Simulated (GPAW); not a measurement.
Input of a GPAW 26.7.0 run:

run.py

```python
from ase import Atoms
from ase.dft.bandgap import bandgap
from ase.io import write
from ase.units import GPa
from gpaw import GPAW, PW

atoms = Atoms(['Ta', 'Ta', 'S', 'S', 'S', 'S'],
              cell=[[3.3385202152, 0.0, 0.0],
                    [-1.6692601076, 2.8912433174, 0.0],
                    [0.0, 0.0, 12.55107349]],
              scaled_positions=[[0.0, 0.0, 0.75],
                                [0.0, 0.0, 0.25],
                                [0.3333333333, 0.6666666667, 0.37346722],
                                [0.6666666667, 0.3333333333, 0.87346722],
                                [0.6666666667, 0.3333333333, 0.62653278],
                                [0.3333333333, 0.6666666667, 0.12653278]],
              pbc=True)

calc = GPAW(mode=PW(600),
            xc='PBE',
            kpts={'size': (9, 9, 3), 'gamma': True},
            occupations={'name': 'fermi-dirac', 'width': 0.05},
            nbands=45,
            convergence={'density': 1e-05, 'energy': 1e-05},
            maxiter=150,
            txt='gpaw.txt')
atoms.calc = calc
energy = atoms.get_potential_energy()
forces = atoms.get_forces()
stress = atoms.get_stress()
calc.write('gs.gpw')
write('result.traj', atoms)
print(f'Energy: {energy:.6f} eV')
print('Forces (eV/A):')
print(forces.round(4))
print('Stress (GPa):', (stress / GPa).round(3))
print('Fermi level:', round(calc.get_fermi_level(), 4), 'eV')
print(f'Gap: {bandgap(calc)[0]:.4f} eV, direct: {bandgap(calc, direct=True)[0]:.4f} eV')
```

Potentials or basis: GPAW PAW data sets (gpaw-data 1.2.1), pw.

Launch:

```sh
$ OMP_NUM_THREADS=1 python run.py
```

Q: What does it give for the band gap on the k mesh?

A: None (metal or under the smearing width).

Q: Estimate the largest force.

A: 0.242 eV/Å.

Q: Estimate the pressure.

A: 1.7 GPa.

Forces on the atoms (eV/Å):
```
Ta   0.000  0.000  0.000
Ta   0.000  0.000  0.000
S    0.000  0.000  0.242
S    0.000  0.000  0.242
S    0.000  0.000 -0.242
S    0.000  0.000 -0.242
```

Caveat: this functional lacks dispersion, which binds the layers, so the pressure and a relaxed spacing across them are unreliable. The run has no spin-orbit coupling, so splittings on Ta are missing.

Run time: a run of the PBE single point behind this (6 atoms in its input) took 1.8 min (wall time) on one thread of Arm Neoverse V1. The host was shared with other jobs, which can slow a run.
